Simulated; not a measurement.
# BaZn2P2: levels along high-symmetry lines

```
Ba Zn P
1.0
    -2.00950    2.00950    6.61400
     2.00950   -2.00950    6.61400
     2.00950    2.00950   -6.61400
Ba Zn P
1 2 2
Direct
  0.00000 0.00000 0.00000
  0.75000 0.25000 0.50000
  0.25000 0.75000 0.50000
  0.36070 0.36070 0.00000
  0.63930 0.63930 0.00000
```

Atom numbers follow the list: Ba1, Zn2, Zn3, P4, P5.

The conventional cell has a = 4.019 Å, b = 4.019 Å, c = 13.228 Å, α = 90.00°, β = 90.00°, γ = 90.00°. Ba (atom 1) is surrounded by 8 P at 3.39 Å and 8 Zn at 3.87 Å. Zn (atom 2) is surrounded by 4 P at 2.49 Å and 4 Zn at 2.84 Å. P (atom 4) is surrounded by 4 Zn at 2.49 Å.

The cell is COD entry 7221353, as deposited and not checked against the literature; nothing was relaxed.

Spin–orbit coupling is left out, though it moves levels of the heavy atoms by tenths of an eV or more.

Method: DFT, PBE, all-electron LAPW, scalar-relativistic.

Numerical set-up: a Γ-centred 9×9×12 k mesh, Fermi–Dirac smearing of 0.05 eV, basis error target 1 meV/atom, no spin polarisation; this mesh doesn't keep the crystal's whole symmetry, which leaves small spurious terms.

Points in fractions of the reciprocal vectors of this cell: Γ (0, 0, 0), X (0, 0, 0.5), P (0.25, 0.25, 0.25), N (0, 0.5, 0), M (0.5, 0.5, -0.5), S (0.273, 0.727, -0.273), S0 (-0.273, 0.273, 0.273). The path joins them by straight lines in the order Γ–X–P–N–Γ–M–S–S0–Γ; legs that retrace an earlier one aren't tabulated. Energies are in eV from the Fermi level.

Question: List the levels at S between -14 and 4.5 eV.

Answer: -13.87, -13.34, -12.97, -10.64, -10.22, -7.42, -7.33, -7.29, -7.29, -7.27, -7.20, -7.17, -7.16, -7.12, -6.99, -5.38, -4.70, -1.95, -1.44, -1.15, -0.71, 0.82, 1.81, 2.22, 3.04, 3.27.

Question: List the levels at P between -14 and 4.5 eV.

Answer: -13.62 (×2), -13.20, -10.22, -10.01, -7.69 (×2), -7.22 (×2), -7.15 (×2), -7.01 (×2), -6.99, -6.91, -4.85 (×2), -3.67, -3.00 (×2), -2.38, 2.14, 2.23, 2.38 (×2).

Question: List the levels at X between -14 and 4.5 eV.

Answer: -13.62, -13.62, -13.20, -10.22, -10.01, -7.70, -7.68, -7.22 (×2), -7.17, -7.13, -7.01 (×2), -7.01, -6.88, -4.95, -4.69, -3.73, -3.37, -2.65, -2.27, 1.30, 1.83, 3.08, 3.65.

Question: What is the band gap?

Answer: None at this level of theory (metallic, semimetallic, or a small gap that the functional closes).

The run behind this (5 atoms in its input) took 4.1 min of wall time on 2 threads (processor not recorded). The program was a development build.
